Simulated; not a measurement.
**A single-point run on YGe2Ru2**

One self-consistent run on YGe2Ru2 (a crystal from a database, its volume scaled a little), nothing relaxed, to see its forces and stress, its levels, and how its atoms share the electrons.

All numbers below are computed with an electronic-structure code (DFT, PBE, no spin polarisation, plane waves, PAW).

**1. The cell**

It takes space group I4/mmm (No. 139, tetragonal). Conventional cell: a = 4.233 Å, b = 4.233 Å, c = 9.857 Å, α = 90.00°, β = 90.00°, γ = 90.00°. Y (site symmetry 4/mmm) has 8 Ru at 3.25 Å and 10 Ge at 3.25 to 3.66 Å as nearest neighbours. Ru (site symmetry -4m2) is surrounded by 4 Ge at 2.43 Å. Ge (site symmetry 4mm) is surrounded by 4 Ru at 2.43 Å and 1 Ge at 2.54 Å.

The coordinates stand in the input below.

The run starts from a saved solution of this cell (checkpoint.read), perhaps found on another mesh.

**2. The calculation**

input.yaml reads:

```yaml
crystal:
  lattice:
    - [0.0, 4.233425, 0.0]
    - [4.233425, 0.0, 0.0]
    - [2.116712, 2.116712, -4.928308]
  atoms:
    - { symbol: "Y", position: [0.0, 0.0, 0.0] }
    - { symbol: Ru, position: [0.75, 0.25, 0.5] }
    - { symbol: Ru, position: [0.25, 0.75, 0.5] }
    - { symbol: Ge, position: [0.371, 0.371, 0.258] }
    - { symbol: Ge, position: [0.629, 0.629, 0.742] }
  symmetry: { tolerance: 0.0003 }
kpoints:
  mp_grid: { grid: [9, 9, 9], shift: [0, 0, 0] }
  band_path:
    path:
      - [0.0, 0.0, 0.0]
      - [0.5, 0.5, 0.5]
      - [0.5, 0.5, 0.25]
      - [0.0, 0.5, 0.0]
      - [0.0, 0.0, 0.0]
      - [0.0, 0.0, -0.5]
      - [0.0, 0.40776451, -0.29611775]
      - [0.0, 0.59223549, 0.29611775]
      - [0.0, 0.0, 0.0]
      - [0.5, 0.5, 0.5]
      - [0.40776451, 0.59223549, 0.5]
    npoints: 6
magnetization:
  spin_polarized: false
scf:
  occupations: { method: fermi_dirac }
  lower_state_search: "off"
  max_iter: 200
hamiltonian:
  pseudopotentials: { kind: paw }
  xc: pbe
basis:
  ecutwfc: 420
  fft_grid_basis: typed
output:
  forces: true
  stress: true
  eigenvalues: true
  bader: true
  populations: true
  elf: true
  write_potential: true
  volumetric_format: npy
  dos:
    e_range: [-12, 8]
    de: 0.05
    projected: { site_lists: { Ge: [Ge], Ru: [Ru], "Y": ["Y"] } }
checkpoint:
  read: saved_state
```

Standard output:

```text
Warning: checkpoint.read: basis.xc_grid differs: saved 1, current 2 (points along each axis for each point of the dense box; where the key is left out runs that use forces, runs that use the stress, dielectric runs by a finite field, finite-displacement phonons, runs of phonons.displacement_patterns under a GGA or a meta-GGA, phonons by method: dfpt, dielectric runs by the response, runs on support functions, runs on PAW files under a meta-GGA or a hybrid on one, runs at kind: all_electron or under a hybrid on a GGA, runs under a text's formulas of a gradient, and runs on PAW files that evaluate rPW86 or Becke's exchange or LYP's correlation can take a finer level, which can go by the root key accuracy; a number is taken as typed: the saved number, typed, holds this deck to the state's level, where the deck is accepted there); the SCF iterates at this deck's level from the saved density; a trajectory continued from that state goes on on another energy surface; basis.xc_grid: 1, typed and accepted, keeps it on the saved one
Warning: RAYON_NUM_THREADS=1 ignored (pool sized by the plan → 1); use --threads N
Engine: dft, x86_64-unknown-linux-gnu
Pseudopotentials: kind: paw
Pseudopotential: Y, paw, valence charge 11, recommended cutoff 420 eV (normal), Y.paw
Pseudopotential: Ru, paw, valence charge 16, recommended cutoff 420 eV (normal), Ru.paw
Pseudopotential: Ge, paw, valence charge 14, recommended cutoff 420 eV (normal), Ge.paw
Functional definition: PBE
  parameter kappa = 0.804
  parameter beta = 0.06672455060314922
  exchange = pbe_x(kappa = kappa, mu = beta*pi^2/3)
  correlation = pbe_c(beta = beta)
Crystal: 5 atoms, lattice volume = 88.325 Å³
Basis set: ecut = 420 eV, 1713 PW (Γ), exchange–correlation on 60×60×80 points (8 copies of the dense FFT grid, shifted against one another)
Bands: 43, of which v1, the nominal top of the filled ones, is band 36 counted from 1 (35 counted from 0)
Symmetry: 16 space group operations
Space group: I4/mmm (ITA 139), of the structure as read, at distance tolerance 1.3e-3 Å
k-points: 75 of 729
Non-local potential: Y, projectors of the file, l = 0: 3, l = 1: 2, l = 2: 2, l = 3: 1
Non-local potential: Ru, projectors of the file, l = 0: 3, l = 1: 2, l = 2: 2, l = 3: 1
Non-local potential: Ge, projectors of the file, l = 0: 2, l = 1: 2, l = 2: 3, l = 3: 1
PAW form: soft (Blöchl's): semilocal exchange-correlation on the pseudo side does not see the compensation charge
PAW one-centre angular grid: Y, 590 points (default); XC on 64 Gauss nodes
PAW one-centre angular grid: Ru, 590 points (default); XC on 64 Gauss nodes
PAW one-centre angular grid: Ge, 590 points (default); XC on 64 Gauss nodes
Initial density: read from a saved state, or passed on in memory by an earlier SCF of this step, an earlier step, the calling program or the single point that the run made first
Initial wavefunctions: pseudopotential atomic-orbital guess
Functional: x = pbe(κ = 0.804, μ = 0.2195149727645171), c = pbe(β = 0.06672455060314922)
iter 1 solved again at ethr=1.46e-6 eV; its pass at ethr=3.10e-3 eV (dr2=1.04e-3 eV) is discarded
SCF iter   1: F=—  HF=-24199.225838 eV  |F-HF|=—  |Δ(HF+E_count)|=         —  Δρ=9.54e-4  dr2=6.44e-4  ethr=1.46e-6  ⟨swp⟩=3.0  Hψ=17600  notcnv=0
preconditioner: auto → Kerker (q_TF=auto, 2.631 Å⁻¹)  [metal: Δε(μ)=0.012 eV  Ē_g=16.108 eV  σ=0.100 eV  W_gap=0.03  n_scr=32 (ndim 8)  ℏωp=28.8 eV  f_vac=0.000  D(μ)=2.73/eV (n_scr^D=14)]
SCF iter   2: F=—  HF=-24199.225891 eV  |F-HF|=—  |Δ(HF+E_count)|=   5.38e-5  Δρ=4.80e-4  dr2=1.82e-4  ethr=9.07e-7  ⟨swp⟩=1.0  Hψ=3225  notcnv=0
SCF iter   3: F=—  HF=-24199.225920 eV  |F-HF|=—  |Δ(HF+E_count)|=   2.86e-5  Δρ=1.11e-4  dr2=1.43e-5  ethr=2.56e-7  ⟨swp⟩=2.0  Hψ=4646  notcnv=0
SCF iter   4: F=—  HF=-24199.225898 eV  |F-HF|=—  |Δ(HF+E_count)|=   2.22e-5  Δρ=5.26e-5  dr2=2.13e-6  ethr=2.01e-8  ⟨swp⟩=2.0  Hψ=4983  notcnv=0
SCF iter   5: F=—  HF=-24199.225896 eV  |F-HF|=—  |Δ(HF+E_count)|=   1.67e-6  Δρ=2.25e-5  dr2=2.43e-7  ethr=2.99e-9  ⟨swp⟩=2.0  Hψ=5097  notcnv=0
SCF iter   6: F=-24199.225896 eV  HF=-24199.225896 eV  |F-HF|=3.71e-9  |Δ(HF+E_count)|=   1.44e-7  Δρ=4.09e-6  dr2=1.27e-8  ethr=1.41e-10  ⟨swp⟩=7.4  Hψ=18668  notcnv=0
SCF 1 converged in 6 iterations: F = -24199.225896 eV  dr2 = 1.27e-8
NSCF: frozen V_eff on 61 k-points
SCF converged after 6 iterations
Free energy (F): -24199.225896 eV
Harris-Foulkes:  -24199.225896 eV  (|F-HF|=3.71e-9)
Internal energy: -24199.135644 eV  (E = F + TS)
E sigma→0 (E₀):  -24199.180770 eV
Entropy (-TS):   -0.090252 eV (-18.050 meV/atom)
Fermi energy:    15.275976 eV
--- Per-component energies (eV) ---
  E_band       = -501.578157
  E_kinetic    = 1564.817406
  E_local      = -8604.432278  (includes V_loc(G=0)·N_el)
  E_nonlocal   = 1578.441596
  E_hartree    = 3449.405136
  E_xc         = -708.886134
  E_vxc        = -811.295651  (∫ρ·V_xc dr)
  E_paw        = -13790.156861  (= ΣΔE_a)
  E_vpaw       = -1127.918725  (= ΣTr[D̂ρ^β])
  E_aug_tail   = 0.000238  (compensation charges beyond the density's cutoff)
  E_ewald      = -7688.324745
  E_smearing   = -0.090252  (= −TS)
  E_closure    = -0.000000  (closes the sum)
  Σ components = -24199.225896   (vs F -24199.225896, Δ=0.00e0)
--- Forces (eV/Å), atoms counted from 1 ---
  atom   1  Y     -0.00000000     0.00000000     0.00000000
  atom   2  Ru    -0.00000000    -0.00000000    -0.00000000
  atom   3  Ru     0.00000000     0.00000000    -0.00000000
  atom   4  Ge     0.00000000     0.00000000     0.00369063
  atom   5  Ge    -0.00000000    -0.00000000    -0.00369063
  max |Σ_I F_I| component: 8.33e-17 eV/Å
--- Stress (GPa, compression-positive) ---
        2.308389       0.000000       0.000000
        0.000000       2.308389       0.000000
        0.000000       0.000000       2.388963
  P = ⅓ Tr σ = 2.3352 GPa (23.352 kbar)
--- Band table (eV; the first three rows and the last of 75) ---
  k-point 0: bands = ["-56.7538", "-56.7229", "-27.4183", "-26.9316", "-26.9316", "-26.7500", "-26.7500", "-26.7311", "-26.6887", "-8.8551", "-8.7925", "-8.7925", "-8.7264", "-8.7249", "-8.7191", "-8.7191", "-8.7117", "-8.6933", "-8.6781", "-7.4278", "-7.4278", "-7.3122", "4.3096", "7.3129", "9.7941", "11.4565", "11.4565", "11.9036", "13.0270", "13.6774", "13.6774", "14.5247", "14.7032", "14.8813", "14.8813", "15.2142", "15.2969", "16.5552", "18.0599", "18.4826", "18.4826", "18.8993", "19.4129"]
  k-point 1: bands = ["-56.7538", "-56.7229", "-27.4193", "-26.9316", "-26.9316", "-26.7500", "-26.7500", "-26.7300", "-26.6887", "-8.8551", "-8.7924", "-8.7924", "-8.7286", "-8.7226", "-8.7192", "-8.7192", "-8.7112", "-8.6939", "-8.6777", "-7.4275", "-7.4275", "-7.3144", "4.3788", "7.1605", "9.8909", "11.4616", "11.4616", "11.9098", "12.9158", "13.6016", "13.6016", "14.1383", "14.8406", "14.9403", "14.9403", "15.2902", "15.7012", "16.5552", "18.0214", "18.6669", "18.6669", "18.8281", "19.6567"]
  k-point 2: bands = ["-56.7538", "-56.7229", "-27.4219", "-26.9316", "-26.9316", "-26.7500", "-26.7500", "-26.7272", "-26.6886", "-8.8551", "-8.7922", "-8.7922", "-8.7311", "-8.7202", "-8.7194", "-8.7194", "-8.7096", "-8.6955", "-8.6770", "-7.4270", "-7.4270", "-7.3199", "4.5775", "6.7993", "10.0408", "11.4778", "11.4778", "11.9255", "12.7325", "13.4132", "13.4132", "13.6595", "15.1117", "15.1117", "15.2297", "15.2917", "16.4295", "16.5551", "17.9260", "18.6389", "19.1156", "19.1156", "20.2460"]
  k-point 74: bands = ["-56.7386", "-56.7377", "-27.4180", "-26.9564", "-26.9462", "-26.7382", "-26.7326", "-26.7084", "-26.7075", "-8.8560", "-8.8066", "-8.8032", "-8.7327", "-8.7272", "-8.7259", "-8.7176", "-8.7061", "-8.7023", "-8.6752", "-7.4832", "-7.4750", "-7.3027", "5.5662", "7.7256", "10.2022", "10.5279", "12.3340", "12.4942", "12.5954", "12.9153", "13.2708", "13.4288", "13.5993", "14.4585", "14.6950", "14.8551", "14.9235", "16.8302", "17.0832", "18.9087", "19.2542", "19.2639", "19.3096"]
--- Löwdin populations: 5 sites ---
  site symbol       q [e]
     0      Y     10.3822
     1     Ru     15.9882
     2     Ru     15.9882
     3     Ge     14.1957
     4     Ge     14.1957
  spilling = 0.003523 (of n_electrons = 71.000000)
--- Bader charges: 5 sites ---
  site symbol  charge [e]  shift [e]
     0      Y      1.7010     0.0000
     1     Ru     -0.6474     0.0007
     2     Ru     -0.6474     0.0007
     3     Ge     -0.2031     0.0007
     4     Ge     -0.2031     0.0007
  estimated error of the sums over rays = 8.1e-4 e
```

It took 48 s on 1 thread of an x86-64 CPU, shared host; peak memory 0.55 GiB.

**3. Forces on the atoms, stress on the cell**

The largest force is 0.004 eV/Å.

Principal stresses (compression positive): 2.31, 2.31, 2.39 GPa; their mean, the pressure, is 2.34 GPa.

**4. Band structure**

bands.tsv at the labelled points (eV, zero at the Fermi level):

| point | band 35 | band 36 | band 37 | band 38 | band 39 | band 40 |
| --- | --- | --- | --- | --- | --- | --- |
| Γ | -0.40 | -0.06 | 0.02 | 1.28 | 2.78 | 3.21 |
| X | -0.55 | -0.50 | -0.40 | 1.58 | 1.81 | 3.59 |
| P | -0.66 | -0.48 | -0.42 | 1.71 | 1.71 | 3.15 |
| N | -0.77 | -0.27 | 0.88 | 2.65 | 3.02 | 3.27 |
| Γ | -0.40 | -0.06 | 0.02 | 1.28 | 2.78 | 3.21 |
| M | 0.28 | 1.23 | 1.28 | 2.25 | 2.47 | 3.23 |
| S | -1.26 | 1.09 | 1.31 | 1.80 | 3.00 | 3.13 |
| S0 | -1.26 | 1.09 | 1.31 | 1.80 | 3.00 | 3.13 |
| Γ | -0.40 | -0.06 | 0.02 | 1.28 | 2.78 | 3.21 |
| X | -0.55 | -0.50 | -0.40 | 1.58 | 1.81 | 3.59 |
| R | -0.51 | -0.26 | 0.41 | 1.58 | 1.81 | 3.56 |

The same bands between the corners:

```
distance (1/Å)  band 37  band 38
          0.00     0.02     1.28
          0.35    -0.04     1.35
          0.70    -0.08     1.38
          1.05    -0.40     1.58
          1.16    -0.40     1.60
          1.26    -0.41     1.65
          1.37    -0.42     1.71
          1.62     0.24     1.77
          1.86     0.90     2.16
          2.11     0.88     2.65
          2.38     1.09     1.28
          2.65     0.25     1.43
          2.92     0.02     1.28
          3.13     0.79     1.28
          3.34     1.28     1.81
          3.56     1.28     2.25
          3.76     1.71     2.36
          3.96     1.97     2.57
          4.16     1.31     1.80
          4.39     0.93     2.43
          4.62     0.93     2.43
          4.85     1.31     1.80
          5.15     0.62     1.17
          5.44     0.07     1.57
          5.73     0.02     1.28
          6.08    -0.04     1.35
          6.43    -0.08     1.38
          6.78    -0.40     1.58
          6.85    -0.18     1.58
          6.91     0.11     1.58
          6.98     0.41     1.58
```

**5. States by energy**

Counts of states in windows (eV from the Fermi level; tetrahedra), total and projected:

| from | to | total | Ge s | Ge p | Ru d | Y d |
| --- | --- | --- | --- | --- | --- | --- |
| -8.0 | -7.0 | 0.81 | 0.49 | 0.07 | 0.17 | 0.04 |
| -7.0 | -6.0 | 0.00 | 0.00 | 0.00 | 0.00 | 0.00 |
| -6.0 | -5.0 | 0.45 | 0.01 | 0.20 | 0.16 | 0.03 |
| -5.0 | -4.0 | 3.08 | 0.04 | 1.33 | 1.12 | 0.16 |
| -4.0 | -3.0 | 3.85 | 0.02 | 1.35 | 2.03 | 0.27 |
| -3.0 | -2.0 | 5.44 | 0.08 | 1.17 | 3.60 | 0.35 |
| -2.0 | -1.0 | 5.63 | 0.06 | 0.69 | 4.25 | 0.42 |
| -1.0 | 0.0 | 4.52 | 0.06 | 0.43 | 3.40 | 0.45 |
| 0.0 | 1.0 | 2.00 | 0.05 | 0.30 | 0.90 | 0.57 |
| 1.0 | 2.0 | 3.21 | 0.05 | 0.48 | 1.65 | 0.85 |
| 2.0 | 3.0 | 2.33 | 0.11 | 0.28 | 0.53 | 1.24 |

**6. Charges**

By element, from the tables in the log (a charge is positive for electrons lost): Löwdin charges also hold the electrons that the projection spills.

| element | atoms | Bader charge (e) | Bader volume (Å³) | Löwdin charge (e) |
| --- | --- | --- | --- | --- |
| Y | 1 | +1.70 | 15.9 | +0.62 |
| Ru | 2 | -0.65 | 19.3 | +0.01 |
| Ge | 2 | -0.20 | 17.0 | -0.20 |

Löwdin charges rest on a small set of atomic orbitals that misses 0.4 % of the electrons, so they need not add up to the cell's charge and can differ from Bader's even in sign.

**7. Fields in real space**

Maps in the plane spanned by a and b at height 0.000 along c (axes of the input's cell), one cell: a runs left to right (13 points from zero), b bottom to top (13 points), 90° apart. Inside the augmentation spheres the fields are the smooth ones.

Valence density. Ten steps from '0' (0.06 e/Å³) to '9' (3.70 e/Å³), finer at the low end (step k begins (100^(k/10) - 1)/99 of the way up):
```
9985100001589
8863101101368
5531112211135
2111223322111
0001234432100
0012344443210
0012344443210
0001234432100
2111223322111
5531112211135
8863101101368
9985100001589
9985200002589
```

ELF. Values, 13 rows by 13 columns:
```
0.70 0.81 0.84 0.44 0.06 0.08 0.14 0.14 0.08 0.06 0.44 0.84 0.81
0.86 0.84 0.65 0.14 0.05 0.12 0.19 0.19 0.12 0.05 0.14 0.65 0.84
0.58 0.44 0.14 0.05 0.11 0.23 0.30 0.30 0.23 0.11 0.05 0.14 0.44
0.08 0.06 0.05 0.11 0.26 0.39 0.45 0.45 0.39 0.26 0.11 0.05 0.06
0.07 0.08 0.12 0.23 0.39 0.52 0.58 0.58 0.52 0.39 0.23 0.12 0.08
0.14 0.14 0.19 0.30 0.45 0.58 0.62 0.62 0.58 0.45 0.30 0.19 0.14
0.14 0.14 0.19 0.30 0.45 0.58 0.62 0.62 0.58 0.45 0.30 0.19 0.14
0.07 0.08 0.12 0.23 0.39 0.52 0.58 0.58 0.52 0.39 0.23 0.12 0.08
0.08 0.06 0.05 0.11 0.26 0.39 0.45 0.45 0.39 0.26 0.11 0.05 0.06
0.58 0.44 0.14 0.05 0.11 0.23 0.30 0.30 0.23 0.11 0.05 0.14 0.44
0.86 0.84 0.65 0.14 0.05 0.12 0.19 0.19 0.12 0.05 0.14 0.65 0.84
0.70 0.81 0.84 0.44 0.06 0.08 0.14 0.14 0.08 0.06 0.44 0.84 0.81
0.33 0.70 0.86 0.58 0.08 0.07 0.14 0.14 0.07 0.08 0.58 0.86 0.70
```

Atoms within 0.2 Å of the plane, in fractions of a and b: Y at (0.00, 0.00).

Along short contacts, where the density is least:

| contact | length (Å) | minimum at (fraction) | density (e/Å³) | ELF |
| --- | --- | --- | --- | --- |
| Ru2–Ge4 | 2.430 | 0.53 | 0.519 | 0.40 |
| Ge4–Ge5 | 2.543 | 0.50 | 0.397 | 0.63 |
| Y1–Ru2 | 3.248 | 0.45 | 0.149 | 0.15 |
| Y1–Ge4 | 3.252 | 0.45 | 0.126 | 0.10 |

```
fraction  Ru2–Ge4  Ge4–Ge5  Y1–Ru2  Y1–Ge4
     0.2     6.81     4.22    2.33     2.3
     0.3     2.85    0.891   0.614    0.59
     0.4    0.899    0.464   0.179   0.156
     0.5    0.535    0.397   0.156   0.133
     0.6    0.565    0.464   0.254   0.209
     0.7     1.07    0.891   0.755   0.408
     0.8     5.04     4.22    3.96    1.54
```

(Smooth valence density in e/Å³ at fractions of each contact.)

**8. Results**

```
                                                 quantity                          value
                                            largest force                     0.004 eV/Å
                                                 pressure                        2.3 GPa
           formation energy (elements from separate runs)                  -0.63 eV/atom
                                                character                          metal
density of states, mean within 0.25 eV of the Fermi level            2.9 per eV per cell
                                            Bader charges  Y +1.70, Ru -0.65, Ge -0.20 e
```

In words: It is a metal; within 0.25 eV of the Fermi level the density of states averages 2.9 per eV per cell, mostly Ru d (54 %), Y d (24 %) and Ge p (13 %). Forces are small, so the positions are close to relaxed. At 2.3 GPa the cell is compressed and would expand. Against the elements' reference phases (Y hcp, Ru hcp, Ge diamond; separate runs with the same functional) the formation energy is -0.63 eV per atom, so it holds against falling apart into elements.
